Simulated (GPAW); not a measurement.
# SnSe2 (P-3m1) in GPAW: settings compared

Aim: see how the results for SnSe2 move with the level of theory and the settings. Levels: vdW-DF-cx, BP86, TB-mBJ, GLLB-SC. Tasks: equation of state, band structure, single point.

All numbers are computed with GPAW 26.7.0; they aren't measurements. Logs are shortened: lines on timing, memory, paths and dates and some standing lists are left out, and cuts for length are marked. The log counts tension as positive stress, the text compression.

**1. The crystal as given**

It takes space group P-3m1 (No. 164, trigonal). Conventional cell: a = 3.811 Å, b = 3.811 Å, c = 6.136 Å, α = 90.00°, β = 90.00°, γ = 120.00°. Around Sn (site symmetry -3m) lie 6 Se at 2.68 Å. Se (site symmetry 3m) is surrounded by 3 Sn at 2.68 Å.

**2. Equation of state, vdW-DF-cx**

Contents of run.py:

```python
from ase.eos import EquationOfState
from ase.io import Trajectory
from ase.spacegroup import crystal
from ase.units import GPa
from gpaw import GPAW, PW

# Sn 1a
# Se 2d
atoms = crystal(['Sn', 'Se'],
                basis=[[0.0, 0.0, 0.0],
                       [0.6666666667, 0.3333333333, 0.751]],
                spacegroup=164, setting=1,  # P-3m1
                cellpar=[3.811, 3.811, 6.136, 90.0, 90.0, 120.0],
                primitive_cell=True)

traj = Trajectory('eos.traj', 'w')
volumes, energies = [], []
for x in [0.94, 0.96, 0.98, 1.0, 1.02, 1.04, 1.06]:
    a = atoms.copy()
    a.set_cell(atoms.cell * x**(1 / 3), scale_atoms=True)
    calc = GPAW(mode=PW(600),
                xc={'name': 'vdW-DF-cx', 'backend': 'libvdwxc'},
                kpts={'size': (6, 6, 3), 'gamma': True},
                occupations={'name': 'fermi-dirac', 'width': 0.05},
                nbands=24,
                convergence={'density': 1e-05, 'energy': 1e-05},
                maxiter=150,
                txt=f'eos-{x:.2f}.txt')
    a.calc = calc
    energies.append(a.get_potential_energy(force_consistent=True))
    volumes.append(a.get_volume())
    calc.write(f'eos-{x:.2f}.gpw')
    traj.write(a)
    print(f'{x:.2f} {volumes[-1]:10.4f} A^3 {energies[-1]:14.6f} eV', flush=True)

v0, e0, B = EquationOfState(volumes, energies, eos='birchmurnaghan').fit()
print(f'V0 = {v0:.4f} A^3, E0 = {e0:.6f} eV, B0 = {B / GPa:.2f} GPa')
```

Potentials or basis: GPAW PAW data sets (gpaw-data 1.2.1), pw.

On the command line:

```console
$ OMP_NUM_THREADS=1 python run.py
```

Log:

```text
__  _  _
 | _ |_)|_||  |
 |__||  | ||/\| - 26.7.0

Input parameters:
  mode=PW(ecut=600.0),
  convergence={'density': 1e-05, 'energy': 1e-05},
  kpts=MonkhorstPack(size=(6, 6, 3), gamma=True),
  maxiter=150,
  nbands=24,
  occupations=Occupations(name='fermi-dirac', width=0.05),
  xc=XC(name='vdW-DF-cx', backend='libvdwxc')

Diagonalizing LCAO Hamiltonian
Converting LCAO to pw mode

            Se

        Se

       Sn

Atoms  # Å, Bohr magnetons
|   | symbol |         x |        y |        z |    initial magnetic moments |
|---|--------|-----------|----------|----------|-----------------------------|
| 0 |     Sn |  0.000000 | 0.000000 | 0.000000 | ( 0.0000,  0.0000,  0.0000) |
| 1 |     Se |  1.866601 | 1.077683 | 4.514066 | ( 0.0000,  0.0000,  0.0000) |
| 2 |     Se | -0.000000 | 2.155366 | 1.496674 | ( 0.0000,  0.0000,  0.0000) |

Unit cell  # Å
| periodic |         x |        y |        z |  lengths |     angles |
|----------|-----------|----------|----------|----------|------------|
|      yes |  3.733203 | 0.000000 | 0.000000 | 3.733203 |  90.000000 |
|      yes | -1.866601 | 3.233048 | 0.000000 | 3.733203 |  90.000000 |
|      yes |  0.000000 | 0.000000 | 6.010740 | 6.010740 | 120.000000 |

Number of symmetries: 12
Symmetry operations  # r_c * U_cc + t_c -> r_c
|    | kind |            matrix            |
|----|------|------------------------------|
|  0 |  σ   |  1, 1, 0,  0,-1, 0,  0, 0, 1 |
|  1 |  S6  |  1, 1, 0, -1, 0, 0,  0, 0,-1 |
|  2 |  E   |  1, 0, 0,  0, 1, 0,  0, 0, 1 |
|  3 |  C2  |  1, 0, 0, -1,-1, 0,  0, 0,-1 |
|  4 |  C2  |  0, 1, 0,  1, 0, 0,  0, 0,-1 |
|  5 |  C3  |  0, 1, 0, -1,-1, 0,  0, 0, 1 |
|  6 |  S6  |  0,-1, 0,  1, 1, 0,  0, 0,-1 |
|  7 |  σ   |  0,-1, 0, -1, 0, 0,  0, 0, 1 |
|  8 |  σ   | -1, 0, 0,  1, 1, 0,  0, 0, 1 |
|  9 |  i   | -1, 0, 0,  0,-1, 0,  0, 0,-1 |
| 10 |  C3  | -1,-1, 0,  1, 0, 0,  0, 0, 1 |
| 11 |  C2  | -1,-1, 0,  0, 1, 0,  0, 0,-1 |

BZ-sampling:
  Number of BZ points: 108
  Number of IBZ points: 17

  Monkhorst-Pack size: [6, 6, 3]
  Monkhorst-Pack shift: [0.08333333333333333, 0.08333333333333333, 0.0]

K-points  # in reciprocal-cell coordinates
|     |                                coordinates |     weight |
|-----|--------------------------------------------|------------|
|   0 | (  0.00000000,   0.00000000,   0.00000000) | 0.00925926 |
|   1 | (  0.00000000,   0.00000000,   0.33333333) | 0.01851852 |
|   2 | (  0.16666667,   0.00000000,  -0.33333333) | 0.05555556 |
|   3 | (  0.16666667,   0.00000000,   0.00000000) | 0.05555556 |
|   4 | (  0.16666667,   0.00000000,   0.33333333) | 0.05555556 |
|   5 | (  0.33333333,  -0.16666667,   0.00000000) | 0.05555556 |
|   6 | (  0.33333333,  -0.16666667,   0.33333333) | 0.11111111 |
|   7 | (  0.33333333,   0.00000000,  -0.33333333) | 0.05555556 |
|   8 | (  0.33333333,   0.00000000,   0.00000000) | 0.05555556 |
|   9 | (  0.33333333,   0.00000000,   0.33333333) | 0.05555556 |
| ... |                                            |            |
|  16 | (  0.50000000,   0.50000000,   0.33333333) | 0.05555556 |

Plane wave coefficients: 2436
Cutoff: 600.0 eV

Spin-components: 1 (collinear spins)
Bands:           24
Projectors:      16
Spin-degeneracy: 2
Datatype:        complex128

Parallelization:
  kpt:    1
  domain: 1
  band:   1

Density:
  Valence electrons: 26.0
  Components: 1
  Grid points: [24 24 35]
  Charge: 0.0  # |e|

Potential:
  Grid points: [24 24 35]

species:
  Sn:
    name:    Tin
    Z:       50.0
    valence: 14
    core:    36
    charge:  0.0  # [|e|]
    compensation charges:
      type: gauss
      rc: 0.38  # [Å]
      lmax: 2
    cutoffs:
      filter: 2.23  # [Å]
      core: 2.35  # [Å]
    projectors
    | kind |    occ | energy [eV] | rcut [Å] |
    |------|--------|-------------|----------|
    |   5s |  2.000 |     -10.538 |    1.201 |
    |   5p |  2.000 |      -3.696 |    1.270 |
    |   4d | 10.000 |     -25.845 |    1.185 |
    |    s |        |      16.674 |    1.201 |
    |    p |        |      23.515 |    1.270 |
    |    d |        |       1.367 |    1.185 |

    Using partial waves for Sn as LCAO basis

  Se:
    name:    Selenium
    Z:       34.0
    valence: 6
    core:    28
    charge:  0.0  # [|e|]
    compensation charges:
      type: gauss
      rc: 0.27  # [Å]
      lmax: 2
    cutoffs:
      filter: 1.77  # [Å]
      core: 2.67  # [Å]
    projectors
    | kind |    occ | energy [eV] | rcut [Å] |
    |------|--------|-------------|----------|
    |   4s |  2.000 |     -17.277 |    0.847 |
    |   4p |  4.000 |      -6.512 |    1.005 |
    |    s |        |       9.935 |    0.847 |
    |    p |        |      20.699 |    1.005 |
    |    d |        |       0.000 |    0.847 |

    Using partial waves for Se as LCAO basis

Reference energy: -300217.757568  # eV

eigensolver:
  PPCG
  Converge bands: occupied
  niter=2

density mixing:
  MSR1-Mixer
  Pratt-step length: 0.05
  Maximum mixing coefficient: 0.75
  Old densities: 10
  SVD Regularization: 0.005
  Good broyden scale: 1.0
  Trust region scale: 1.0
  Backstep threshold: 4.0
  History deletion threshold: 6.0
  Fourier metric: weight=20.0, sigma=0.015

occupation numbers:
  Fermi-Dirac:
    width: 0.0500  # eV

poisson solver:
  ecut: 4800.0  # eV

xc functional:
  name: vdW-DF-cx with libvdwxc
  Mode: serial
  Semilocal: GGA_X_LV_RPW86+LDA_C_PW with 2 nearest neighbor stencil
  Local blocksize: 48 x 48 x 70
  PAW datasets: PBE

convergence criteria:
- Maximum integral of absolute [dens]ity change: 1e-05 electrons / valence electron
- Maximum [total energy] change in last 3 cyles: 1e-05 eV / valence electron
- Maximum integral of absolute [eigenst]ate change: 4e-08 eV^2 / valence electron
maximum number of iterations: 150

SCF iterations
|iter     | |      energy | eigst |  dens |
|---------|-|-------------|-------|-------|
|iter:   1| |   94.443946 | +0.07 |       |
|iter:   2| |   94.492315 | -2.13 | -1.22 |
|iter:   3| |   94.669647 | -1.91 | -1.26 |
|iter:   4| |   94.675392 | -2.71 | -1.79 |
|iter:   5| |   94.675971 | -4.17 | -2.35 |
|iter:   6| |   94.675995 | -4.55 | -2.62 |
|iter:   7| |   94.675982c| -6.17 | -3.40 |
|iter:   8| |   94.675981c| -7.20 | -3.98 |
|iter:   9| |   94.675981c| -7.54c| -4.75 |
|iter:  10| |   94.675981c| -8.38c| -5.62c|

Converged in 10 steps
Energy contributions relative to reference atoms: (reference = -300217.757568)

Energy contributions:
  Kinetic:          40.280735
  Coulomb:         -34.951743
  Zero:             -0.334424
  External:          0.000000
  Xc:               89.681428
  Entropy:          -0.000031
  Spinorbit:         0.000000
  ----------------------------
  Free energy:      94.675965
  Extrapolated:     94.675981

dipole moment: (-6.209746, -10.755595, -19.996326)  # |e|*Ang

Fermi level: 6.216
Eigenvalues  # (at kpt = [0.000, 0.000, 0.000])
| band index |      eig [eV] | occ [0-2] |
|------------|---------------|-----------|
|          0 |       -15.689 |     2.000 |
|        ... |               |           |
|          5 |        -8.664 |     2.000 |
|          6 |        -6.639 |     2.000 |
|          7 |        -0.434 |     2.000 |
|          8 |         5.048 |     2.000 |
|          9 |         5.048 |     2.000 |
|         10 |         5.385 |     2.000 |
[... 8 lines left out ...]
|         19 |        14.809 |     0.000 |
|         20 |        15.834 |     0.000 |
|        ... |               |           |
|         23 |        16.705 |     0.000 |

Gap: 0.783 eV
Transition (v -> c):
  (s=0, k=0, n=12, [0.00, 0.00, 0.00]) -> (s=0, k=16, n=13, [0.50, 0.50, 0.33])
Direct/indirect transitions are different
Direct gap: 1.340 eV
Transition at: (s=0, k=0, n=12, [0.00, 0.00, 0.00])
# Writing to eos-0.94.gpw (mode='')
```

Run time: 2.5 min. Hardware: 1 thread of Arm Neoverse V1, shared host; peak memory 0.31 GiB.

What came out:

| Property | Result |
| --- | --- |
| Equilibrium volume | 27.09 Å³/atom |
| Bulk modulus at fixed shape and positions | 61 GPa |
| Pressure derivative of the bulk modulus | 5.2 (rough: it moves with the points fitted) |

Energy against volume, from the lowest point:
| volume (Å³/atom) | energy (meV/atom) |
| --- | --- |
| 24.182 | 75.39 |
| 24.697 | 48.86 |
| 25.212 | 28.76 |
| 25.726 | 14.42 |
| 26.241 | 5.25 |
| 26.755 | 0.64 |
| 27.270 | 0.00 |

Caveat: the cell was scaled at fixed shape and fractional positions, which overstates the stiffness of a crystal with free parameters, most of all of layers and chains; the PAW data sets were made with another functional, which shifts forces and pressure a little.

(Continued in part 2 of 2.)
